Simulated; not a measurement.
SbAs: what symmetry allows forces and stress to be

```xyz
2
Lattice="1.9649 1.1345 3.6484 -1.9649 1.1345 3.6484 0.0000 -2.2689 3.6484" Properties=species:S:1:pos:R:3 pbc="T T T"
Sb    0.0000    0.0000    2.4487
As    0.0000    0.0000    8.4966
```

Computed with DFT PBE, scalar-relativistic, plane waves, PAW.

Settings: cutoff 420 eV, Γ-centred mesh 12×12×12 on the computed 2-atom cell, Gaussian smearing of 0.10 eV; no spin polarisation.

This distorted cell has space group R3m, with 6 operations.

Without a calculation: in which directions can each atom feel a force?

A force must be left unchanged by every operation that keeps its atom in place, so it lies in the space that those operations leave fixed. Atoms that the group maps onto each other feel forces of one size.
```json
{"atom": "Sb1", "site symmetry": "3m", "operations at the site": "6", "equivalent to atom": "1", "allowed force (Cartesian)": "along (0.00, 0.00, 1.00)"}
{"atom": "As2", "site symmetry": "3m", "operations at the site": "6", "equivalent to atom": "2", "allowed force (Cartesian)": "along (0.00, 0.00, 1.00)"}
```

That leaves 2 independent force components of 6, tied by 1 condition that the forces sum to zero, so 1 remains. A relaxation in this cell that keeps the symmetry moves the atoms in these directions alone.

And the stress tensor?

It must be invariant under the point group, which leaves 2 independent components: yz, xz, xy vanish; xx = yy.

Do the computed values obey this?

Yes. Forces (eV/Å):
```
Sb1  0.000  0.000  1.725
As2  0.000  0.000 -1.725
```

Stress (GPa, compression positive, xx yy zz yz xz xy): 12.33 12.33 8.71 0.00 0.00 0.00. The program imposes the same operations on density, forces and stress, so this confirms the analysis and is no independent test of the calculation.

Timing: the PBE single point behind this (2 atoms in its input) took 10 s of wall time on one thread (processor not recorded). The program was a development build.
